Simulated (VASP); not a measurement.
A run of VASP 6.6.1 is set up as follows.

The input INCAR:

```
SYSTEM = BAs
PREC = Accurate
ENCUT = 520
EDIFF = 1E-6
ISMEAR = 0
SIGMA = 0.02
LREAL = .False.
LASPH = .True.
NELM = 100
ALGO = Fast
ISIF = 2
LWAVE = .False.
LCHARG = .False.
GGA = PE
LOPTICS = .True.
NBANDS = 28
NEDOS = 2000
CSHIFT = 0.05
```

File KPOINTS:

```
regular mesh
0
Gamma
  10 10 10
  0 0 0
```

File POSCAR:

```
BAs
1.0
    0.1101138900      2.4164211600      2.5149654300
    2.2863706500      0.0913426500      2.5337366700
    2.2675759600      2.4163977200      0.1101373300
B As
1 1
Direct
    0.0160052000      0.9842812400      0.9812107100
    0.7339948000      0.7657187600      0.7687892900
```

Potentials or basis: VASP PAW PBE potentials, release 64 (B, As).

Launch:

```console
$ cat potpaw_PBE.64/B/POTCAR potpaw_PBE.64/As/POTCAR > POTCAR
$ mpirun -np 1 vasp_std > vasp.out
```

Problem. Predict the band gap on the k mesh.

Solution. None (metal or under the smearing width).

Problem. Predict the pressure.

Solution. 11.6 GPa.

Problem. Estimate the largest force.

Solution. 2.322 eV/Å.

Stress tensor (GPa, compression positive):
```
 19.22  -9.26 -10.64
 -9.26  12.95   4.07
-10.64   4.07   2.53
```

Caveat: forces of over 1 eV/Å show positions far from the minimum, so gaps and moduli don't describe the material at rest.

Timing: the VASP run behind this (2 atoms in its input) took 4 min of wall time on one MPI rank of Intel Xeon Platinum 8488C (Sapphire Rapids). The host was shared, so the time is rough.
